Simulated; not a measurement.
Take a crystal in which Au has been replaced by Ta on all its sites, with the cell rescaled by a rough guess (in some cases also distorted within its space group) and nothing relaxed:

```xyz
4
Lattice="3.4376 0.0000 0.0000 -1.7188 2.9771 0.0000 0.0000 0.0000 9.8514" Properties=species:S:1:pos:R:3 pbc="T T T"
In    1.7188    0.9924    0.0000
Ta    1.7188    0.9924    4.9257
Ta    0.0000    1.9847    2.4470
Ta    0.0000    1.9847    7.4044
```

Computed with an electronic-structure code, DFT PBEsol, scalar-relativistic, plane waves, PAW.

Cutoff 420 eV; k points 15×15×4 on the computed 4-atom cell (Γ-centred); Gaussian smearing, width 0.10 eV; no spin polarisation.

Question: Will this cell want to expand or contract, and how hard?

Answer: The pressure is -27.1 GPa (positive in compression), so the cell would contract.

Question: Is it a metal on this mesh?

Answer: Yes, a band crosses the Fermi level.

Question: What is its energy against the elements in their standard states?

Answer: +1.080 eV/atom at this unrelaxed geometry, with the elements in the same functional.

Spin-orbit coupling is left out, which matters for the bands of heavy elements.

Run times: 3 timed runs behind this took 4.1 to 41 s of wall time each, on one thread (processor not recorded). For example: PBEsol single point, 19 s. The program was a development build.
